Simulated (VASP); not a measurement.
Al2Ru, 3 atoms in the cell. It takes space group I4/mmm (No. 139, tetragonal). Conventional cell: a = 3.156 Å, b = 3.156 Å, c = 8.491 Å, α = 90.00°, β = 90.00°, γ = 90.00°. Around Al (site symmetry 4mm) lie 5 Ru at 2.61 to 2.89 Å and 5 Al at 2.71 Å. Around Ru (site symmetry 4/mmm) lie 10 Al at 2.61 to 2.89 Å. The cell comes from a database or a generator and needn't be the stable form of this composition.

| Item | Value |
| --- | --- |
| Program | VASP 6.6.1 |
| Task | single point |
| Functional | PBE |
| Potentials or basis | VASP PAW PBE potentials, release 64 (Al, Ru_pv) |
| Cutoff | 520 eV |
| k mesh | 18 × 18 × 18 |
| Occupations | gaussian, width 0.1 eV |
| Spin | no spin polarisation |
| Dipole correction | no |
| Further INCAR settings | ALGO = Fast; EDIFF = 1e-06; NBANDS = 17 |

Potentials or basis: VASP PAW PBE potentials, release 64 (Al, Ru_pv).

The run is started by

```console
$ cat potpaw_PBE.64/Al/POTCAR potpaw_PBE.64/Ru_pv/POTCAR > POTCAR
$ mpirun -np 1 vasp_std > vasp.out
```

Hardware: 1 thread of Intel(R) Xeon(R) 6975P-C (Granite Rapids), with other jobs on the host.

Task: Estimate the wall time of this run.

Result: Run time: 3.6 min on 1 thread of Intel(R) Xeon(R) 6975P-C (Granite Rapids), on a shared host, peak memory 0.48 GiB. Counts: scf iterations 14, k points 480.
